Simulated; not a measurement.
# AlCl3 with Sc replacing Al: gradients before and after relaxing the atoms

Start: a supercell of AlCl3 (space group C2/m) built from a structure deposited in the COD, with all atoms left at the host's positions.

```xyz
32
Lattice="-1.9253 10.2340 5.8388 -1.9253 -10.2340 5.8388 7.8393 0.0000 -5.8388" Properties=species:S:1:pos:R:3 pbc="T T T"
Sc    2.9570   -3.4161    0.0000
Al    1.0317   -3.4161    5.8388
Al   -1.9253    1.7009    5.8388
Al   -1.9253   -8.5331    5.8388
Al    2.9570    3.4161    0.0000
Al    1.0317    3.4161    5.8388
Al   -1.9253    8.5331    5.8388
Al   -1.9253   -1.7009    5.8388
Cl   -0.0247    1.8287    4.5262
Cl   -0.0247   -8.4053    4.5262
Cl    4.8577   -3.2883   -1.3126
Cl    2.9323   -3.2883    4.5262
Cl    4.0133    1.8287    1.3126
Cl    4.0133   -8.4053    1.3126
Cl    1.0563   -3.2883    1.3126
Cl   -0.8690   -3.2883    7.1513
Cl    4.0133   -1.8287    1.3126
Cl    4.0133    8.4053    1.3126
Cl   -0.8690    3.2883    7.1513
Cl    1.0563    3.2883    1.3126
Cl   -0.0247   -1.8287    4.5262
Cl   -0.0247    8.4053    4.5262
Cl    2.9323    3.2883    4.5262
Cl    4.8577    3.2883   -1.3126
Cl    0.8340    0.0000    1.3213
Cl   -1.0913    0.0000    7.1601
Cl    3.7910    5.1170    1.3213
Cl    3.7910   -5.1170    1.3213
Cl    3.1546    0.0000    4.5174
Cl    5.0800    0.0000   -1.3213
Cl    0.1976   -5.1170    4.5174
Cl    0.1976    5.1170    4.5174
```

Atom numbers follow the list; atoms alike are taken as one site, whose name carries the number of the first.

The numbers come from a DFT calculation (PBE, plane waves and PAW, scalar-relativistic, 420 eV cutoff, Γ-centred 3×3×3 k-points, Fermi–Dirac smearing 0.01 eV).

The largest force at the start is 2.1 eV/Å. Relaxing the ions at fixed cell moves them by 0.157 Å at most (atom 32, Cl) and 0.073 Å rms.

```
site  atom  moved (Å)                         first shell before                          first shell after  V_zz before (10²¹ V/m²)  η before
  Sc     1      0.002                             6 Cl at 2.31 Å                             6 Cl at 2.46 Å                     0.22      0.24
 Cl9     9      0.061                  2 Al at 2.31 Å, angle 95°                  2 Al at 2.32 Å, angle 94°                   -12.17      0.63
Cl11    11      0.150  1 Sc at 2.31 Å, 1 Al at 2.31 Å, angle 95°  1 Al at 2.32 Å, 1 Sc at 2.46 Å, angle 93°                     9.08      0.49
Cl12    12      0.016                  2 Al at 2.31 Å, angle 95°                  2 Al at 2.32 Å, angle 94°                   -11.98      0.65
Cl17    17      0.145  1 Al at 2.31 Å, 1 Sc at 2.31 Å, angle 95°  1 Al at 2.32 Å, 1 Sc at 2.46 Å, angle 93°                     9.13      0.49
Cl18    18      0.060                  2 Al at 2.31 Å, angle 95°                  2 Al at 2.32 Å, angle 94°                   -12.19      0.63
Cl19    19      0.014                  2 Al at 2.31 Å, angle 95°                  2 Al at 2.32 Å, angle 94°                   -12.00      0.65
Cl25    25      0.017                  2 Al at 2.31 Å, angle 95°                  2 Al at 2.32 Å, angle 93°                   -12.04      0.63
Cl26    26      0.062                  2 Al at 2.31 Å, angle 95°                  2 Al at 2.32 Å, angle 93°                   -12.22      0.61
Cl28    28      0.157  1 Al at 2.31 Å, 1 Sc at 2.31 Å, angle 95°  1 Al at 2.32 Å, 1 Sc at 2.46 Å, angle 92°                     9.14      0.48
```

Question: What are V_zz and η after the relaxation?

Answer: 

```
site  atom  V_zz after  η after  change of V_zz
  Sc     1        0.19     0.38           -0.03
 Cl9     9      -12.63     0.48           -0.46
Cl11    11       -8.53     0.92               –
Cl12    12      -12.28     0.49           -0.30
Cl17    17       -8.59     0.93               –
Cl18    18      -12.68     0.48           -0.49
Cl19    19      -12.29     0.49           -0.29
Cl25    25      -12.37     0.45           -0.33
Cl26    26      -12.71     0.44           -0.49
Cl28    28       -8.63     0.92               –
```

The largest change of V_zz along a kept axis is on Cl26, from -12.22 to -12.71. The whole tensor moves most on Cl28, by 2.97 along its most changed direction. In per cent, |V_zz| changes by +2 to +4 on Cl (all sites that start above 0.5, bar those whose gradient vanishes or changes sign or whose main axis turns by over 40°). Where |V_zz| stays above 0.1 and the axes keep their order, η moves most on Cl25, from 0.63 to 0.45. On Cl28, Cl17, Cl11, Al2, Al3, Al7, Al5, Al6 (not all in the table) the largest principal value lies along another axis in the second run, so the two V_zz can't be compared directly. The table leaves out 8 of the 18 sites, with |V_zz| up to 12.38; their tensors move by 0.59 at most along any direction. The statements above cover all sites. The host's own positions weren't relaxed first, so part of the change far from the defect can be the host's relaxation.

The defect repeats with the cell of 32 atoms, so it feels its images: sites between two images don't show the values beside a lone defect, and zeros or small values of η there can come from the images' arrangement. Al and Cl carry a gradient in the pure host already, so the values there aren't the defect's effect alone.
Before: The cell keeps the host's lattice, where the PBE pressure is 5 GPa. The neighbours have not yet relaxed around the defect (largest force 2.1 eV/Å), so a real crystal will differ.
After: The relaxation keeps the site symmetry 2 of the start, so the impurity can move only along its axis; a start off the site could end lower.

Time and hardware: of two timed runs behind this (inputs of 32 atoms), the shorter needed 1.9 min of wall time and the longer 4.9 min, on one thread of Intel Xeon Platinum 8488C (Sapphire Rapids). Launch command: `dft run input.yaml --threads 1 --pin off --max-ram 3072MiB --backend cpu --events-out ev --progress --plain --runs-dir out`. The machines were shared, so the times are rough. The program was a development build.
